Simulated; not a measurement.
Input and command of a calculation (plane waves; scalar-relativistic PAW potentials unless the input names others):

```yaml
crystal:
  lattice:
    - [0.0, -2.7348811941, -2.7348811941]
    - [-2.7348811941, 0.0, -2.7348811941]
    - [2.7348811941, 2.7348811941, -5.4697623882]
  atoms:
    - { symbol: Si, position: [0.75, 0.75, 0.75] }
    - { symbol: Si, position: [0.25, 0.25, 0.25] }
    - { symbol: Si, position: [0.375, 0.375, 0.875] }
    - { symbol: Si, position: [0.875, 0.875, 0.375] }
basis:
  ecutwfc: 420
kpoints:
  mp_grid: { grid: [12, 12, 8] }
hamiltonian:
  xc: pbe
scf:
  occupations: { method: fermi_dirac, width: 0.3 }
  n_extra_bands: 0
  max_iter: 50
output:
  forces: true
  eigenvalues: true
  stress: true
```

```bash
dft run input.yaml --threads 2 --pin off --max-ram 5120MiB --backend cpu --events-out ev --progress --plain --runs-dir out
```

What will the program do with this input?

The program refuses it, because of too few bands (scf.n_extra_bands: not typed → 0). Also changed, but not at fault: scf.occupations: {"method": "gaussian", "width": 0.05} → {"method": "fermi_dirac", "width": 0.3}. With the sound run's settings it is accepted.

Abridged log:
```
Error: inconsistent input (scf.n_extra_bands, scf.occupations.method): n_bands = 8 leaves no empty band above the 8 bands per channel that the deck's 16 electrons occupy, and the occupations search for the Fermi level (a smearing at a finite width, or tetrahedra): a level found among occupied bands alone can fill a metal as an insulator; raise scf.n_extra_bands until at least 9 bands are solved (omitted, it auto-derives to 13) (see scf.n_extra_bands in the input reference)
```